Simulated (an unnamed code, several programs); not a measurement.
An 8-atom cell of InS started from a crystallographic database, relaxed with r2SCAN in the unnamed code (plane waves, PAW): the symmetry is Pnnm (No. 58, orthorhombic); a = 4.698 Å, b = 10.671 Å, c = 3.964 Å in the conventional setting, 24.84 Å³ an atom. Around In lie 3 S at 2.53–2.56 Å and 1 In at 2.80 Å; around S lie 3 In at 2.53–2.56 Å. The cell was then scaled with its shape and fractional coordinates held, which makes it stiffer than a relaxed compression. No spin polarisation and no zero-point or thermal motion.

```tsv
V (Å³/atom)	E (meV/atom)
23.352	20.41
24.842	0.00
25.588	4.34
26.333	16.39
```

**Question.** Pass a cubic E = c₀ + c₁u + c₂u² + c₃u³, with u = V − 25.029 Å³, through these points.

**Answer.** c₀ = 0.28, c₁ = +3.006, c₂ = 7.948, c₃ = -0.5977 (meV and Å³).

**Question.** Where is the minimum, and what bulk modulus follows?

**Answer.** dE/du = 0 at u = -0.185, so V₀ = 24.84 Å³. B = V₀ d²E/dV² = 24.84 × (2c₂ + 6c₃u) = 24.84 × 16.560 = 411 meV/Å³, and 1 meV/Å³ is 0.16022 GPa: 66 GPa. A third-order Birch-Murnaghan fit to all five points gives 24.84 Å³ and 65 GPa.

**Question.** Predict the energy and the pressure at the withheld volume, 24.097 Å³.

**Answer.** With u = -0.932: E ≈ 4.87 meV and P = −dE/dV ≈ +2.14 GPa. The run gives 4.80 meV and, from its stress, +2.13 GPa.

Timing: 5 of the runs behind this (r2SCAN single point; inputs of 8 atoms) needed 17 to 19 s of wall time each (median 17 s), on 2 threads of Arm Neoverse V1. Launch command: `dft run input.yaml --threads 2 --pin off --max-ram 3686MiB --backend cpu --events-out ev --progress --plain --runs-dir out`. The hosts were shared, so the times are rough. The unnamed code was a development build.
